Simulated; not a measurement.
A plane-wave DFT run (scalar-relativistic PAW potentials unless the input names others): input and command.

```yaml
crystal:
  lattice:
    - [-3.1833515828, 3.1833515828, 3.1833515828]
    - [3.1833515828, -3.1833515828, 3.1833515828]
    - [3.1833515828, 3.1833515828, -3.1833515828]
  atoms:
    - { symbol: Hg, position: [0.5, 0.5, 0.5] }
    - { symbol: Hg, position: [0.5, 0.0, 0.0] }
    - { symbol: Hg, position: [0.0, 0.0, 0.5] }
    - { symbol: Hg, position: [0.0, 0.5, 0.0] }
    - { symbol: Pt, position: [0.0, 0.0, 0.0] }
basis:
  ecutwfc: 420
kpoints:
  mp_grid: { grid: [8, 8, 8] }
hamiltonian:
  xc: pbe
scf:
  occupations: { method: gaussian, width: 0.1 }
  max_iter: 60
output:
  Forces: true
  eigenvalues: true
  stress: true
```

```bash
dft run input.yaml --threads 1 --pin off --max-ram 2560MiB --backend cpu --events-out ev --progress --plain --runs-dir out
```

Task: Will this input run?

Result: The program refuses it, because of a misspelt key (the key output.forces typed as Forces). With the key spelt rightly it is accepted.

Abridged log:
```
Error: YAML parse error: error: line 22 column 3: unknown field `Forces`, expected one of write_density, write_potential, write_potential_components, volumetric_format, write_bands, fatbands, populations, hubbard, elf, band_densities, bader, dos, optics, efg, charged_corrections, wannier, polarization, topological_invariants, transmission, current_voltage, crpa, pair_interaction, rpa_energy, embedding, core_levels, xc_energy_on_converged_density, boltztrap, local_orbitals, orbitals, eigenstates, states_by_energy, atomic_orbital_hamiltonian, active_space, given_orbital_levels, support_matrices, ...
  --> <input>:22:3
   |
20 |   max_iter: 60
21 | output:
22 |   Forces: true
   |   ^ unknown field `Forces`, expected one of write_density, write_potential, write_potential_components, volumetric_format, write_bands, fatbands, populations, hubbard, elf, band_densities, bader, dos, optics, efg, charged_corrections, wannier, polarization, topological_invariants, transmission, current_voltage, crpa, pair_interaction, rpa_energy, embedding, core_levels, xc_energy_on_converged_density, boltztrap, local_orbitals, orbitals, eigenstates, states_by_energy, atomic_orbital_hamiltonian, active_space, given_orbital_levels, support_matrices, forces, stress, cutoff_correction, eigen ...
23 |   eigenvalues: true
24 |   stress: true
   |
```